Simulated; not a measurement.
**SrBi2O6 (database structure): how the settings move a single-point run**

Aim: see which settings change the result for SrBi2O6 (database structure), by how much, and at what cost.

Method: reference: DFT PBE, plane waves, PAW, scalar-relativistic, no spin polarisation.

## 1. The starting structure

The structure is trigonal, space group P-31m (No. 162). The conventional cell has a = 5.604 Å, b = 5.604 Å, c = 5.401 Å, α = 90.00°, β = 90.00°, γ = 120.00°. Sr (site symmetry -3m) has 6 O at 2.57 Å as nearest neighbours. Around Bi (site symmetry 32) lie 6 O at 2.14 Å. O (site symmetry m) has 2 Bi at 2.14 Å and 1 Sr at 2.57 Å as nearest neighbours.

Coordinates:

```cif
data_structure
_symmetry_space_group_name_H-M 'P-31m'
_symmetry_Int_Tables_number 162
_cell_length_a 5.6042
_cell_length_b 5.6042
_cell_length_c 5.4013
_cell_angle_alpha 90.000
_cell_angle_beta 90.000
_cell_angle_gamma 120.000
_cell_volume 146.91
loop_
_atom_site_label
_atom_site_type_symbol
_atom_site_symmetry_multiplicity
_atom_site_Wyckoff_symbol
_atom_site_fract_x
_atom_site_fract_y
_atom_site_fract_z
_atom_site_occupancy
Sr1 Sr 1 a 0.00000 0.00000 0.00000 1
Bi1 Bi 2 d 0.33333 0.66667 0.50000 1
O1 O 6 k 0.62780 0.00000 0.27640 1
```

## 2. Reference

Input file input.yaml:

```yaml
crystal:
  lattice:
    - [5.60420588, 0.0, 0.0]
    - [-2.80210294, 4.8533843, 0.0]
    - [0.0, 0.0, 5.401303]
  atoms:
    - { symbol: Sr, position: [0.0, 0.0, 0.0] }
    - { symbol: Bi, position: [0.33333, 0.66667, 0.5] }
    - { symbol: Bi, position: [0.66667, 0.33333, 0.5] }
    - { symbol: O, position: [0.6278, 0.0, 0.2764] }
    - { symbol: O, position: [0.0, 0.6278, 0.2764] }
    - { symbol: O, position: [0.3722, 0.3722, 0.2764] }
    - { symbol: O, position: [0.0, 0.3722, 0.7236] }
    - { symbol: O, position: [0.3722, 0.0, 0.7236] }
    - { symbol: O, position: [0.6278, 0.6278, 0.7236] }
  symmetry: { tolerance: 0.0003 }
kpoints:
  mp_grid: { grid: [4, 4, 4], shift: [0, 0, 0] }
magnetization:
  spin_polarized: false
scf:
  occupations: { method: fermi_dirac }
hamiltonian:
  pseudopotentials: { kind: paw }
  xc: pbe
basis:
  ecutwfc: 420
output:
  forces: true
  stress: true
  eigenvalues: true
```

Command:

```bash
$ dft run input.yaml --threads 1 --pin off --max-ram 2560MiB --backend cpu --events-out ev --progress --plain --runs-dir out
```

## 3. Changing settings: mixing.algorithm anderson, mixing.beta 0.2, mixing.ndim 2

input.yaml, as its differences from that of step 2:

```diff
@@ -22,2 +22,3 @@
   occupations: { method: fermi_dirac }
+  mixing: { algorithm: anderson, beta: 0.2, ndim: 2 }
 hamiltonian:
```

## 4. Changing settings: dispersion d3bjatm

input.yaml, as its differences from that of step 2:

```diff
@@ -25,2 +25,3 @@
   xc: pbe
+  dispersion: d3bjatm
 basis:
```

## 5. Changing settings: pseudopotentials.kind nc

input.yaml, as its differences from that of step 2:

```diff
@@ -23,3 +23,3 @@
 hamiltonian:
-  pseudopotentials: { kind: paw }
+  pseudopotentials: { kind: nc }
   xc: pbe
```

## 6. A further run, with the input changed

input.yaml, as its differences from that of step 2:

```diff
@@ -22,2 +22,3 @@
   occupations: { method: fermi_dirac }
+  max_iter: 50
 hamiltonian:
@@ -27,2 +28,3 @@
   ecutwfc: 420
+  ecutrho_ratio: 2
 output:
```

(Steps that only read results are left out.)

**Question.** What will these runs give? Wanted: for each run, ending; energy change; pressure; gap; force.

**Answer**, as computed:

| run | ending | energy change | pressure (GPa) | gap (eV) | force (eV/Å) | cycles | time |
| --- | --- | --- | --- | --- | --- | --- | --- |
| reference | converged | 0 | 0.9 | 1.27 | 0.21 | 6 | 4.7 s |
| 1: mixing.algorithm anderson, mixing.beta 0.2, mixing.ndim 2 | converged | 0.0 meV/atom | 0.9 | 1.27 | 0.21 | 13 | 6.4 s |
| 2: dispersion d3bjatm | converged | -184.0 meV/atom (offset of the dispersion model) | -0.9 | 1.27 | 0.21 | 6 | 4.9 s |
| 3: pseudopotentials.kind nc | converged | not comparable | 13.3 | 0.84 | 1.22 | 9 | 11 s |
| 4: ecutrho_ratio 2 | converged | -4.7 meV/atom | 1.4 | 1.27 | 0.22 | 7 | 5.8 s |

Residual by cycle in the longest SCF loop of each run; runs are numbered as in the table. The quantity is the density residual dr2, in eV.

```
cycle  reference    run 1    run 2    run 3   run 4
    1    0.00268  0.00268  0.00268     34.2   0.003
    2     5.1e-4   8.9e-4   5.1e-4     2.81  5.4e-4
    3     1.1e-4   4.8e-4   1.1e-4     0.61  1.1e-4
    4     1.0e-5   5.2e-5   1.0e-5   0.0175  1.6e-5
    5     1.5e-6   2.0e-5   1.5e-6  0.00107  2.0e-6
    6     9.6e-8   8.3e-6   9.6e-8   8.3e-5  1.6e-7
    8          -   2.5e-6        -   2.2e-7       -
    9          -   1.3e-6        -   2.1e-8       -
   10          -   5.0e-7        -        -       -
   11          -   3.1e-7        -        -       -
   12          -   1.5e-7        -        -       -
   13          -   9.8e-8        -        -       -
```

**Reading.** Of the converged runs whose energies compare with the reference's, «ecutrho_ratio 2» moves the energy most (-4.7 meV/atom). Runs 3 and 4 ran under the cutoff that the potentials recommend, as the log warns, so basis error is mixed into their values, and swamps them where the cutoff is far short. Of the variants the dearest is «pseudopotentials.kind nc» (11 s), the cheapest «dispersion d3bjatm» (4.9 s), on a shared host. The gap of the reference lacks spin-orbit coupling, though the cell holds Bi.

The reference has limits of its own: spin-orbit coupling, which can shrink the gap with elements this heavy, is left out.

Timing: 5 timed runs behind this (inputs of 9 atoms) took 4.7 to 11 s of wall time each (median 5.8 s), on one thread of Arm Neoverse V2. The machines were shared with other jobs. The program was a development build.
